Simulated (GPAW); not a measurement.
Crystal: LiCl.

```
Cl Li
1.0
     0.00000    2.56477    2.56477
     2.56477    0.00000    2.56477
     2.56477    2.56477    0.00000
Cl Li
1 1
Cartesian
  2.5648 2.5648 2.5648
  0.0000 0.0000 0.0000
```

```yaml
Program: GPAW 26.7.0
Task: relaxation of cell and atoms
Functional: PBEsol
Dispersion: D4
Potentials_or_basis: PAW data sets generated in the run's folder for this functional
Cutoff: 800 eV
Basis: pw
k_mesh: 9 × 9 × 9
Occupations: fermi-dirac, width 0.05 eV
Spin: no spin polarisation
```

At the start: pressure -1.8 GPa; volume 16.87 Å³/atom.

Where does the relaxation end?

Over 3 steps the energy falls by 5.0 meV/atom and the volume is 15.92 Å³/atom (-5.6 %); space group Fm-3m (No. 225, to 0.05 Å).

The path:
```
step  energy change (eV)  largest force (eV/Å)  pressure (GPa)  volume (Å³)
   1              0.0000                0.0000           -1.78        33.74
   2             -0.0014                0.0000           -1.66        33.61
   3             -0.0101                0.0000            0.13        31.84
```

Final structure:
```
CELL_PARAMETERS angstrom
0.00000 2.51554 2.51554
2.51554 0.00000 2.51554
2.51554 2.51554 0.00000
ATOMIC_POSITIONS crystal
Cl 0.50000 0.50000 0.50000
Li 0.00000 0.00000 0.00000
```

Caveat: the real-space grid changes only in steps as the cell moves.

Cost: the PBEsol+D4 cell relaxation behind this (2 atoms in its input) took 35 s (wall time) on one thread of Intel Xeon 6975P-C (Granite Rapids). The host was shared with other jobs.
